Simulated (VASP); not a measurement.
# Optical spectrum of independent particles: finite-difference derivatives on a metal

LPEAD takes derivatives of the filled bands as a whole, which works only if a gap parts them from the empty ones.

Each of these inputs has this fault, where another one for the same material works. The last column compares the two results.

| Material | What happens |
|---|---|
| Co, P-3m1 (no. 164) | intraband plasma frequency 0 in place of 6.774 eV; spectrum broadened by 0.3 eV (imaginary part of ε) off by up to 100 % of the largest value |
| V, Im-3m (no. 229) | intraband plasma frequency 0 in place of 7.462 eV; spectrum broadened by 0.3 eV (imaginary part of ε) off by up to 100 % of the largest value |
| Sn, I4_1/amd (no. 141) | intraband plasma frequency 0 in place of 9.244 eV; spectrum broadened by 0.3 eV (imaginary part of ε) off by up to 100 % of the largest value |
| CuAu, P4/mmm (no. 123) | intraband plasma frequency 0 in place of 7.206 eV; spectrum broadened by 0.3 eV (imaginary part of ε) off by up to 100 % of the largest value |
| TiCo, Pm-3m (no. 221) | intraband plasma frequency 0 in place of 4.952 eV; spectrum broadened by 0.3 eV (imaginary part of ε) off by up to 100 % of the largest value |
| AlFe, Pm-3m (no. 221) | intraband plasma frequency 0 in place of 5.148 eV; spectrum broadened by 0.3 eV (imaginary part of ε) off by up to 100 % of the largest value |
| AlNi₃, Pm-3m (no. 221) | intraband plasma frequency 0 in place of 4.233 eV; spectrum broadened by 0.3 eV (imaginary part of ε) off by up to 100 % of the largest value |
| Cr, Im-3m (no. 229) | intraband plasma frequency 0 in place of 6.287 eV; spectrum broadened by 0.3 eV (imaginary part of ε) off by up to 100 % of the largest value |

The input for Co that works:

INCAR.step1:
```
PREC = Accurate
ENCUT = 320
ISMEAR = 1
SIGMA = 0.1
EDIFF = 1E-7
LASPH = True
KPAR = 4
LWAVE = False
LCHARG = True
ISPIN = 2
MAGMOM = 2 2
LMAXMIX = 4
```

INCAR.step2:
```
PREC = Accurate
ENCUT = 320
ISMEAR = 0
SIGMA = 0.3
EDIFF = 1E-6
LASPH = True
KPAR = 4
LWAVE = False
LCHARG = False
ISPIN = 2
MAGMOM = 2 2
LMAXMIX = 4
ICHARG = 11
LOPTICS = True
NBANDS = 21
NEDOS = 3000
OMEGAMAX = 30
CSHIFT = 0.1
```

KPOINTS.step1:
```
k-points
0
Gamma
  12 12 7
```

KPOINTS.step2:
```
Automatic mesh
0
Gamma
  14 14 8
  0 0 0
```

POSCAR:
```
Co
1.0
    2.4873648738      0.0000000000      0.0000000000
   -1.2436824369      2.1541211692      0.0000000000
    0.0000000000      0.0000000000      4.0632895034
Co
2
Direct
    0.3333333333      0.6666666667      0.7401390000
    0.6666666667      0.3333333333      0.2598610000
```

Commands (each step's output is kept before the next begins):
```
cat potpaw_PBE.64/Co/POTCAR > POTCAR
cp INCAR.step1 INCAR
cp KPOINTS.step1 KPOINTS
mpirun -np 4 vasp_std > vasp.out
cp INCAR.step2 INCAR
cp KPOINTS.step2 KPOINTS
mpirun -np 4 vasp_std > vasp.out
```

k mesh: 14 × 14 × 8 becomes 10 × 10 × 6.

Changes against the working input:
```
(step 2)
+ LPEAD = True
```

The working inputs serve as the yardstick here. Their own meshes and cutoffs needn't be converged.

Run times: 24 timed runs behind this needed 10 s to 13 min of wall time each (median 33 s), on 4 MPI ranks of various AMD EPYC and Intel Xeon processors. The hosts were shared with other jobs, which can slow a run.
